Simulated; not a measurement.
CrSiTe3:

```
Te Cr Si
1.0
     3.41526    1.97180    7.25768
    -3.41526    1.97180    7.25768
     0.00000   -3.94360    7.25768
Te Cr Si
6 2 2
Direct
  0.43975 0.07765 0.72118
  0.07765 0.72118 0.43975
  0.72118 0.43975 0.07765
  0.27882 0.56025 0.92235
  0.92235 0.27882 0.56025
  0.56025 0.92235 0.27882
  0.66619 0.66619 0.66619
  0.33381 0.33381 0.33381
  0.05220 0.05220 0.05220
  0.94780 0.94780 0.94780
```

The cell is a database's computed one.

Alike in all runs: program unnamed; functional PBEsol; potentials or basis built-in PAW; cutoff 420 eV (not typed: the program's choice for these potentials); k mesh 5 × 5 × 5; occupations fermi-dirac, width 0.05 eV.

Starts and where they ended:

```tsv
start	free energy over the lowest (meV/atom)	net moment (μB)	site or absolute moments (μB)	gap
collinear spin, ferrimagnetic start of up to 3 μB	4.9	0.00	Te -0.00, +0.00; Cr +2.98, -2.98; Si -0.00, +0.00	0.77 eV
collinear spin, ferromagnetic start of up to 4.5 μB	0.0	6.00	Te -0.07; Cr +3.07; Si +0.02	0.50 eV
collinear spin, antiferromagnetic start of up to 3 μB	4.9	0.00	Te -0.00, +0.00; Cr +2.98, -2.98; Si -0.00, +0.00	0.77 eV
collinear spin, random start of up to 1.62 μB	4.9	0.00	Te -0.00, +0.00; Cr +2.98, -2.98; Si -0.00, +0.00	0.77 eV
collinear spin, ferromagnetic start of up to 3 μB	0.0	6.00	Te -0.07; Cr +3.07; Si +0.02	0.50 eV
no spin polarisation	275.4	-	-	none (metal or under the smearing width)
```

The spin-polarised runs without a constraint all converged, yet they end up to 5 meV/atom apart: a converged run can sit in a state that isn't the lowest. Allowing spin polarisation gains 275 meV/atom. A still lower state may exist.

Caveats: odd divisions of the mesh miss points on the zone boundary, where band edges often lie, so the gap on the mesh can be too wide (some runs); spin-orbit coupling is left out, which moves the levels of the heavy elements (some runs); the magnetic or orbital state may not be the lowest (some runs).

Timing: 6 timed runs behind this (PBEsol single point; inputs of 10 atoms) took 10 to 82 s of wall time each (median 45 s), on 4 threads of Arm Neoverse V2. Launch command: `dft run input.yaml --threads 4 --pin off --max-ram 11264MiB --backend cpu --events-out ev --progress --plain --runs-dir out`. The hosts were shared with other jobs. The program was a development build.
